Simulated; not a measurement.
## Review of an SCF result for CrCl2

The cell (6 atoms) is CrCl2 as a measured crystal structure (space group Pnnm). Source: COD entry 9009085; the sample's temperature and pressure aren't taken into account, and it need not be the stable phase.

Method: DFT, PBE+U, PAW, plane waves, scalar-relativistic.

```yaml
crystal:
  lattice:
    - [5.974, 0.0, 0.0]
    - [0.0, 6.624, 0.0]
    - [0.0, 0.0, 3.488]
  atoms:
    - { symbol: Cr, position: [0.0, 0.0, 0.0], spin: 1.95 }
    - { symbol: Cr, position: [0.5, 0.5, 0.5], spin: 1.95 }
    - { symbol: Cl, position: [0.278, 0.362, 0.0] }
    - { symbol: Cl, position: [0.722, 0.638, 0.0] }
    - { symbol: Cl, position: [0.778, 0.138, 0.5] }
    - { symbol: Cl, position: [0.222, 0.862, 0.5] }
magnetization:
  spin_polarized: true
hamiltonian:
  xc: pbe
  pseudopotentials: { kind: paw }
  hubbard: { sites: [{ species: Cr, l: d, u_eff: 3.7 }] }
basis:
  ecutwfc: 420
kpoints:
  mp_grid: { grid: [4, 4, 6] }
scf:
  occupations: { method: fermi_dirac, width: 0.05 }
  lower_state_search: "off"
output:
  forces: true
  stress: true
```

Time: 17 s on 2 threads of Arm Neoverse V1 (shared host), peak memory 0.63 GiB.

The end of the output:

```
SCF converged after 12 iterations
Magnetization: 8.0000 μB (32.0000 up, 24.0000 down)
Absolute magnetization: 8.3827 μB (∫|ρ↑−ρ↓|, with the PAW one-centre terms)
Spin contamination: 0.0621 ħ² per cell (⟨S²⟩ above its minimum at these occupations)
Per-site moments (μB) at R_I (Å): [(3.4394, 0.9792), (3.4394, 0.9792), (-0.0237, 0.9792), (-0.0237, 0.9792), (-0.0237, 0.9792), (-0.0237, 0.9792)]
Free energy (F): -11076.764714 eV
Harris-Foulkes:  -11076.764714 eV  (|F-HF|=6.06e-9)
Internal energy: -11076.764714 eV  (E = F + TS)
E sigma→0 (E₀):  -11076.764714 eV
Fermi energy:    5.718702 eV
--- Forces (eV/Å), atoms counted from 1 ---
  atom   1  Cr    -0.00000000    -0.00000000     0.00000000
  atom   2  Cr     0.00000000     0.00000000     0.00000000
  atom   3  Cl    -0.29407881    -0.16930001     0.00000000
  atom   4  Cl     0.29407881     0.16930001     0.00000000
  atom   5  Cl    -0.29407881     0.16930001     0.00000000
  atom   6  Cl     0.29407881    -0.16930001     0.00000000
--- Stress (GPa, compression-positive) ---
        3.595513       0.000000       0.000000
        0.000000       2.930628       0.000000
        0.000000       0.000000       4.500689
  P = ⅓ Tr σ = 3.6756 GPa (36.756 kbar)
```

A static U favours moments and orbital order; the result depends on U and need not be the measured state.

Site moments are taken inside atomic spheres and don't add up to the total.

Eigenvalues of the Hubbard occupation matrices: Cr1 up 0.30 0.97 0.99 0.99 0.99, down 0.03 0.03 0.04 0.06 0.17; Cr2 up 0.30 0.97 0.99 0.99 0.99, down 0.03 0.03 0.04 0.06 0.17.

Task: The run converged. Is this the lowest state of the cell, and if not, what lies lower and how is it reached?

Result: None of the other runs went lower. It is the lowest of 4 states reached by 14 converged runs, and the next lies 2.6 meV/atom higher (antiferromagnetic, site moments Cr1 3.42, Cr2 -3.42 μB, total 0.00 μB per cell, a gap of 2.49 eV on the k-mesh). That doesn't prove a ground state. States within about 5 meV/atom are too close for this mesh, smearing and search to settle their order. Orders that need a larger cell or non-collinear spins weren't tried.
